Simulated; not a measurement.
## HfTc, space group Pm-3m: cell relaxations under several functionals, step by step

With the Python package of the program (0.2.0).

`hftc.cif`
```cif
data_HfTc
_cell_length_a 3.270000
_cell_length_b 3.270000
_cell_length_c 3.270000
_cell_angle_alpha 90.00000
_cell_angle_beta 90.00000
_cell_angle_gamma 90.00000
_symmetry_space_group_name_H-M 'P 1'
_symmetry_Int_Tables_number 1
loop_
_symmetry_equiv_pos_as_xyz
'x, y, z'
loop_
_atom_site_label
_atom_site_type_symbol
_atom_site_fract_x
_atom_site_fract_y
_atom_site_fract_z
Hf1 Hf    0.000000    0.000000    0.000000
Tc2 Tc    0.500000    0.500000    0.500000
```

Notebook, run cell by cell (the value of a cell's last expression is shown):

In [1]:
```python
from dataclasses import dataclass

import dft as az
from ase.io import read
import numpy as np


@dataclass(frozen=True)
class Settings:
    kgrid: tuple[int, ...] = (9, 9, 9)
    scf_tol: float = 1e-10
```

In [2]:
```python
settings = Settings()
```

In [3]:
```python
def edges_and_angles(cell):
    cell = np.asarray(cell)
    a, b, c = np.linalg.norm(cell, axis=1)
    cosines = cell[1] @ cell[2] / (b * c), cell[0] @ cell[2] / (a * c), cell[0] @ cell[1] / (a * b)
    return (a, b, c, *np.degrees(np.arccos(cosines)))
```

In [4]:
```python
atoms = read("hftc.cif")
system = az.Crystal.from_ase(atoms)
```

In [5]:
```python
setup = (
    system.calculation()
    .kpoints(*settings.kgrid)
    .occupations(az.OccupationsMethod.FERMI_DIRAC, width=100 * az.meV)
    .scf(tolerance=settings.scf_tol)
    .relax(cell=True, max_steps=40)
)

levels = [("lda", "none"), ("blyp", "d3bj"), ("pbesol", "d3bj")]
print("level            a       b       c    alpha   beta  gamma  V/atom  steps")
for name, dispersion in levels:
    seen = []
    run = setup.functional(name, dispersion=dispersion).session().plan()
    out = run.execute(on_event=lambda e: seen.append(e) if e["event"] == "relax_step" else None)
    cell = out.lattice.cell_ang
    label = name if dispersion == "none" else f"{name}+{dispersion}"
    print("{:13s} {:7.4f} {:7.4f} {:7.4f} {:6.2f} {:6.2f} {:6.2f}".format(label, *edges_and_angles(cell)), f"{abs(np.linalg.det(cell)) / len(out.lattice.sites):7.3f} {len(seen):5d}")
```
```text
level            a       b       c    alpha   beta  gamma  V/atom  steps
DeckWarning: basis.ecutwfc = 500 eV, auto-derived from the records' recommended cutoffs: set by Tc (normal level)
lda            3.2007  3.2007  3.2007  90.00  90.00  90.00  16.395     7
blyp+d3bj      3.2314  3.2314  3.2314  90.00  90.00  90.00  16.871     6
pbesol+d3bj    3.1972  3.1972  3.1972  90.00  90.00  90.00  16.341     6
```

From smallest to largest: PBEsol+D3BJ (16.34 Å³ an atom, -6.5 % against the start), LDA (16.40 Å³ an atom, -6.2 % against the start) and BLYP+D3BJ (16.87 Å³ an atom, -3.5 % against the start). The spread is 3.2 % in volume.

What to keep in mind:
- Forces vanish by symmetry, so the ions can't move, and the end may be a saddle.
- BLYP and dispersion corrections can be off by several per cent in the lattices of metals, and by several GPa in the pressure at a fixed cell.
- The mesh is modest for a metal, so energies can be off by several to tens of meV an atom and pressures by half a GPa or more; differences at equal mesh fare better.
- Spin-orbit coupling, which matters for elements this heavy, is left out.
- The structure is a deposited one; some such entries were measured under pressure or heat, so a shift against it needn't be the functional's error alone.
- Warnings are shown shortened and without file and line.
- The whole script took 34 s on 1 thread of Intel(R) Xeon(R) Platinum 8375C CPU @ 2.90GHz (Ice Lake), with other jobs on the host, peak memory 0.52 GiB.
